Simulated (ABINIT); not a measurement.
Crystal: MgSe.

```
Se Mg
1.0
     0.00000    2.72550    2.72550
     2.72550    0.00000    2.72550
     2.72550    2.72550    0.00000
Se Mg
1 1
Direct
  0.50000 0.50000 0.50000
  0.00000 0.00000 0.00000
```

Base run:

| Property | Result |
| --- | --- |
| Program | ABINIT 10.8.3 (patched build) |
| Functional | PBE |
| Potentials or basis | JTH PAW PBE v2.0 |
| Cutoff | 517 eV |
| k mesh | 8 × 8 × 8 |
| Occupations | fermi-dirac, width 0.05 eV |
| Spin | no spin polarisation |

Its results: band gap on the k mesh 1.80 eV, indirect (least direct gap 2.61 eV); pressure 1.9 GPa.

Problem. After a change of settings the same cell gave: band gap on the k mesh 1.75 eV, indirect (least direct gap 2.51 eV); pressure -0.2 GPa. Which change was it?
A. potentials or basis from JTH PAW PBE v2.0 to PseudoDojo NC SR PBE v0.4.1 standard; cutoff from 517 eV to 1088 eV; k mesh from 8 × 8 × 8 to 6 × 6 × 6; valence electrons from 16 to 26
B. functional from PBE to PBEsol
C. functional from PBE to LDA; potentials or basis from JTH PAW PBE v2.0 to JTH PAW LDA v2.0

Solution. B.

PBEsol binds more tightly than PBE, so the same cell stands under less pressure.

Caveats: the PAW data sets were made with another functional, which shifts forces and pressure a little (some runs).

Not every run made on this cell is shown here.

Timing: 5 timed runs behind this (inputs of 2 atoms) took 7.3 s to 2.5 min of wall time each (median 32 s), on 1 to 4 threads or MPI ranks of various Arm Neoverse and Intel Xeon processors. Among them: PBE single point (2 runs), 7.3 to 15 s each on 1 to 4 threads or MPI ranks; PBEsol band structure, 39 s on one thread. Each time covers all that its run computed. The hosts were shared, so the times are rough.
